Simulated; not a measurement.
# NaTiO2 (R-3m): a series of runs, part 2 of 2

Earlier steps stand in the parts before.

## 9. Single point, r2SCAN, 11.25 Å³/atom (volume scaled by 1.06)

input.yaml reads:

```yaml
crystal:
  lattice:
    - [1.5361399606, 0.8868908197, 5.5049360102]
    - [-1.5361399606, 0.8868908197, 5.5049360102]
    - [0.0, -1.7737816395, 5.5049360102]
  atoms:
    - { symbol: Ti, position: [0.5, 0.5, 0.5] }
    - { symbol: Na, position: [0.0, 0.0, 0.0] }
    - { symbol: O, position: [0.23619639, 0.23619639, 0.23619639] }
    - { symbol: O, position: [0.76380361, 0.76380361, 0.76380361] }
hamiltonian:
  xc: r2scan
  pseudopotentials: { kind: paw }
kpoints:
  mp_grid: { grid: [10, 10, 10] }
scf:
  occupations: { method: fermi_dirac, width: 0.05 }
output:
  forces: true
  stress: true
  eigenvalues: true
```

Potentials or basis: built-in PAW.

The run is started by

```sh
$ dft run input.yaml --threads 2 --pin off --max-ram 5632MiB --backend cpu --events-out ev --progress --plain --runs-dir out
```

Run time: 7.6 s. Hardware: 2 threads of Arm Neoverse V2, shared host; peak memory 0.5 GiB.

The run converged. Its results:

| Property | Result |
| --- | --- |
| Free energy | -5135.5891 eV |
| Pressure | -10.7 GPa |
| Largest force | 0.457 eV/Å |
| Band gap on the k mesh | none (metal or under the smearing width) |

Caveat: an odd number of electrons without spin polarisation forces a metal; a magnetic or distorted state may lie lower; semilocal functionals often make such compounds metallic where correlation or magnetic order opens a gap, which also shifts bond lengths; the PAW data sets come from PBE, with cores solved anew for the run's functional, which leaves a small shift of forces and pressure.

## 10. Equation of state, r2SCAN

This step only gathers the single runs of the series.

What came out:

```
Equilibrium volume                        : 10.47 Å³/atom
Bulk modulus at fixed shape and positions : 174 GPa
Pressure derivative of the bulk modulus   : 4.3
```

Energy against volume, from the lowest point:
| volume (Å³/atom) | energy (meV/atom) |
| --- | --- |
| 9.976 | 13.35 |
| 10.188 | 3.98 |
| 10.401 | 0.00 |
| 10.613 | 0.86 |
| 10.825 | 6.04 |
| 11.038 | 15.13 |
| 11.250 | 27.71 |

Caveat: the cell was scaled at fixed shape and fractional positions, which overstates the stiffness of a crystal with free parameters, most of all of layers and chains; the PAW data sets were made with another functional, which shifts forces and pressure a little.

## 11. Elastic constants, PBEsol

input.yaml reads:

```yaml
crystal:
  lattice:
    - [1.50659145, 0.8698309792, 5.3990454898]
    - [-1.50659145, 0.8698309792, 5.3990454898]
    - [0.0, -1.7396619584, 5.3990454898]
  atoms:
    - { symbol: Ti, position: [0.5, 0.5, 0.5] }
    - { symbol: Na, position: [0.0, 0.0, 0.0] }
    - { symbol: O, position: [0.23619639, 0.23619639, 0.23619639] }
    - { symbol: O, position: [0.76380361, 0.76380361, 0.76380361] }
hamiltonian:
  xc: pbesol
  pseudopotentials: { kind: paw }
kpoints:
  mp_grid: { grid: [10, 10, 10] }
scf:
  occupations: { method: fermi_dirac, width: 0.05 }
output:
  forces: true
  stress: true
elastic:
  mode: relaxed_ion
  stencil: two_point
```

Potentials or basis: built-in PAW.

The run is started by

```sh
$ dft run input.yaml --threads 2 --pin off --max-ram 5632MiB --backend cpu --events-out ev --progress --plain --runs-dir out
```

What it wrote:

```text
Warning: RAYON_NUM_THREADS=2 ignored (pool sized by the plan → 2); use --threads N
Engine: dft, aarch64-unknown-linux-gnu
Pseudopotentials: kind: paw
Pseudopotential: Ti, paw, valence charge 12, recommended cutoff 420 eV (normal), Ti.paw
Pseudopotential: Na, paw, valence charge 9, recommended cutoff 420 eV (normal), Na.paw
Pseudopotential: O, paw, valence charge 6, recommended cutoff 420 eV (normal), O.paw
Functional definition: PBEsol
  exchange = pbesol_x
  correlation = pbesol_c
Crystal: 4 atoms, lattice volume = 42.452 Å³
Basis set: ecut = 420 eV, 799 PW (Γ), exchange–correlation on 80×80×80 points (8 copies of the dense FFT grid, shifted against one another)
Bands: 21, of which v1, the nominal top of the filled ones, is band 17 counted from 1 (16 counted from 0)
Symmetry: 12 space group operations
Space group: R-3m (ITA 166), of the structure as read, at distance tolerance 3.5e-5 Å
k-points: 116 of 1000
[... 399 lines left out ...]
         0.000     -0.000     -0.000      0.000     69.216     14.035
         0.000     -0.000     -0.000      0.000     14.052     98.232
  reference stress σ⁰ (GPa):      6.150      6.150     -1.018      0.000     -0.000     -0.000
  C* (energy form; C + prestress term) asymmetry max|C*_kj − C*_jk| = 5.069e-2 GPa — a small one proves nothing (zero by symmetry where the batch's group is 432, −43m or m−3m); a large one is finite-difference/SCF noise where every solve meets its electron count
  moduli (Voigt/Reuss/Hill, GPa): K = 119.44/118.54/118.99   G = 84.87/80.66/82.77   E = 201.57   ν = 0.218
  mechanically stable: yes (min eigenvalue of sym C = 63.53 GPa)
  strain η (Voigt 11):  stress-route row diagonal C_11 = 257.88 GPa, energy-path curvature d²(F+E_count+ΔE)/dδ²/Ω₀ = 257.77 GPa
         δ    σ_11 (GPa)             F (eV)   n_scf  n_hpsi   n_pw
    -2.000e-3       5.6315       -5076.4344466       9  108204    842   relax 4 steps, max|allowed force component| 1.46e-5 eV/Å
     2.000e-3       6.6630       -5076.4279485      10  113772    844   relax 3 steps, max|allowed force component| 1.69e-7 eV/Å
  strain η (Voigt 33):  stress-route row diagonal C_33 = 217.98 GPa, energy-path curvature d²(F+E_count+ΔE)/dδ²/Ω₀ = 217.61 GPa
         δ    σ_33 (GPa)             F (eV)   n_scf  n_hpsi   n_pw
    -2.000e-3      -1.4552       -5076.4306907       8   42443    841   relax 3 steps, max|allowed force component| 1.81e-9 eV/Å
     2.000e-3      -0.5833       -5076.4317681       9   43869    843   relax 3 steps, max|allowed force component| 8.14e-9 eV/Å
  strain η (Voigt 23):  stress-route row diagonal C_44 = 69.22 GPa, energy-path curvature d²(F+E_count+ΔE)/dδ²/Ω₀ = 67.82 GPa
         δ    σ_23 (GPa)             F (eV)   n_scf  n_hpsi   n_pw
    -2.000e-3      -0.1380       -5076.4313168       7   94800    842   relax 3 steps, max|allowed force component| 6.34e-6 eV/Å
     2.000e-3       0.1388       -5076.4313074       8  101445    842   relax 3 steps, max|allowed force component| 6.28e-8 eV/Å
```

elastic_members.tsv:

```text
# convention: tension-positive GPa; Voigt order 11 22 33 23 13 12; engineering shear strains; stresses and constants hold the Pulay correction, whose part of sigma0, of c and of each member's stress the lines and columns named pulay_correction_..._gpa give (of c_energy it is that of c and, on the columns of strains 1 to 3, that of sigma0; of a layer's constants it is that of c in the plane, times a tenth of its plane spacing in ang); where a line pulay_correction_withheld stands none holds it
[... 13 lines left out ...]
3	2.0000000000e-3	6.1781483806e0	6.1215676531e0	-1.0186198633e0	1.3882756662e-1	1.0409457997e-16	2.9101242191e-16	-5.0764313074e3	-5.0764215100e3	8	101445	842	3	6.2837456878e-8	0.0000000000e0	-5.9618484975e-1	-5.9631384497e-1	-5.9433538801e-1	-2.7796614185e-4	-5.4283855853e-19	5.4283855853e-19	2.6130455609e-4	0.0000000000e0
```

It took 2.6 min on 2 threads of Arm Neoverse V2, shared host; peak memory 0.57 GiB.

What came out:

```yaml
Free_energy: -5076.4314 eV
Pressure: -3.8 GPa
Band_gap_on_the_k_mesh: none (metal or under the smearing width)
Voigt_bulk_modulus: 119 GPa
```

Stress tensor (GPa, compression positive):
```
-6.15  0.00  0.00
 0.00 -6.15  0.00
 0.00  0.00  1.02
```

Elastic tensor in Voigt notation (GPa, in the Cartesian axes of the cell as first typed):
```
258  61  51  14   0   0
 61 258  51 -14   0   0
 58  58 218   0   0   0
 14 -14   0  69   0   0
  0   0   0   0  69  14
  0   0   0   0  14  98
```

Caveat: the cell is more than 3 GPa from zero pressure, which shifts response properties; elastic constants of metals need much finer meshes, so these are rough; the pressure holds a Pulay correction of +0.6 GPa for the finite cutoff; an odd number of electrons without spin polarisation forces a metal; a magnetic or distorted state may lie lower; semilocal functionals often make such compounds metallic where correlation or magnetic order opens a gap, which also shifts bond lengths; the PAW data sets come from PBE, with cores solved anew for the run's functional, which leaves a small shift of forces and pressure.

## 12. The runs side by side

```csv
task,level,cutoff (eV),atoms under strain,gap on the mesh (eV),pressure (GPa)
density of states,PBEsol,420,-,none,-3.9
equation of state,r2SCAN,500,-,-,-
elastic constants,PBEsol,420,relaxed,none,-3.8
```

Alike in all rows: potentials or basis built-in PAW; no spin polarisation; cell as given; k mesh 10 × 10 × 10; smearing fermi-dirac 0.05 eV.

Caveats: an odd number of electrons without spin polarisation forces a metal (some runs); a magnetic or distorted state may lie lower (some runs); semilocal functionals often make such compounds metallic where correlation or magnetic order opens a gap, which also shifts bond lengths (some runs); the PAW data sets come from PBE, with cores solved anew for the run's functional, which leaves a small shift of forces and pressure (some runs); the cell was scaled at fixed shape and fractional positions, which overstates the stiffness of a crystal with free parameters, most of all of layers and chains (some runs); the PAW data sets were made with another functional, which shifts forces and pressure a little (some runs); the cell is more than 3 GPa from zero pressure, which shifts response properties (some runs).

Total energies depend on the potentials used, so only differences within one code and one set of settings carry meaning.
